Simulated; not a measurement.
Here is a calculation.

input.yaml

```yaml
crystal:
  lattice:
    - [3.593, 0.0, 0.0]
    - [0.0, 3.593, 0.0]
    - [0.0, 0.0, 3.593]
  atoms:
    - { symbol: Ni, position: [0.5, 0.5, 0.0], spin: 1.0 }
    - { symbol: Ni, position: [0.5, 0.0, 0.5], spin: -0.5 }
    - { symbol: Ni, position: [0.0, 0.5, 0.5], spin: 1.0 }
    - { symbol: Mn, position: [0.0, 0.0, 0.0], spin: -2.0 }
hamiltonian:
  xc: pbesol
  pseudopotentials: { kind: paw }
magnetization:
  spin_polarized: true
kpoints:
  mp_grid: { grid: [7, 7, 7] }
scf:
  occupations: { method: fermi_dirac, width: 0.05 }
output:
  forces: true
  stress: true
  eigenvalues: true
```

Potentials or basis: built-in PAW.

Run with:

```sh
$ dft run input.yaml --threads 2 --pin off --max-ram 5632MiB --backend cpu --events-out ev --progress --plain --runs-dir out
```

**Question.** Estimate the band gap on the k mesh.

**Answer.** None (metal or under the smearing width).

**Question.** Estimate the net moment.

**Answer.** -4.81 μB per cell.

**Question.** What does it give for the absolute moment?

**Answer.** 5.23 μB per cell.

Caveat: the starting moments weren't kept.

Cost: the PBEsol single point behind this (4 atoms in its input) needed 13 s of wall time on 2 threads of Arm Neoverse V2, with a peak memory of 0.51 GiB. The host was shared with other jobs. The program was a development build.
